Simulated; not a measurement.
**RuSi under pressure: fit and missing row**

RuSi, Pm-3m, a = 2.913 Å. The structure is a Materials Project entry; whether it is the stable form wasn't checked. The program: r2SCAN, PAW, 500 eV, Γ-centred 14×14×14 mesh on 2 atoms, Gaussian smearing 0.10 eV; no spin polarisation. Cell and atoms are relaxed at each pressure, and no other structure is tried, so the rows at high pressure may lie past a change of phase.

| V (Å³/atom) | P (GPa) |
| --- | --- |
| 11.071 | 40.00 |
| 11.623 | 20.00 |
| 11.962 | 9.97 |
| ? | 5.06 |
| 12.274 | 1.99 |
| 12.360 | 0.00 |
| 12.450 | -2.02 |

Problem. Take V0 = 12.360 Å³/atom, fit the third-order Birch–Murnaghan form to the other rows, and predict the missing volume.

Solution. With the Eulerian strain f = ½[(V0/V)^(2/3) − 1] and y = P/[3f(1 + 2f)^(5/2)], the form is the line y = B0 + 1.5 B0 (B0′ − 4) f. Rows (f, y): 0.03809, 291.4; 0.02092, 287.6; 0.01103, 285.3; 0.00233, 281.4; -0.00241, 282.8. Means f = 0.01399, y = 285.70; Σ(Δf)² = 0.001043, ΣΔfΔy = 0.2494; the slope is their ratio. y = 282.4 + 239.2 f GPa, so B0 = 282.4 GPa and B0′ = 4 + 2 × (239.2)/(3 × 282.4) = 4.56. P = 5.06 GPa is met at f = 0.00578 (y = 283.78), so V = V0 (1 + 2f)^(−3/2) = 12.149 Å³/atom. The run gave 12.148 Å³/atom, so the fit is 0.001 Å³/atom too high, a small miss on the scale of the series.

Time and hardware: 7 of the runs behind this (inputs of 2 atoms) took 14 to 43 s of wall time each (median 38 s), on one thread of Intel Xeon Platinum 8488C (Sapphire Rapids), where recorded. Among them: r2SCAN cell relaxation, 14 s. Some hosts were shared with other jobs. The program was a development build.
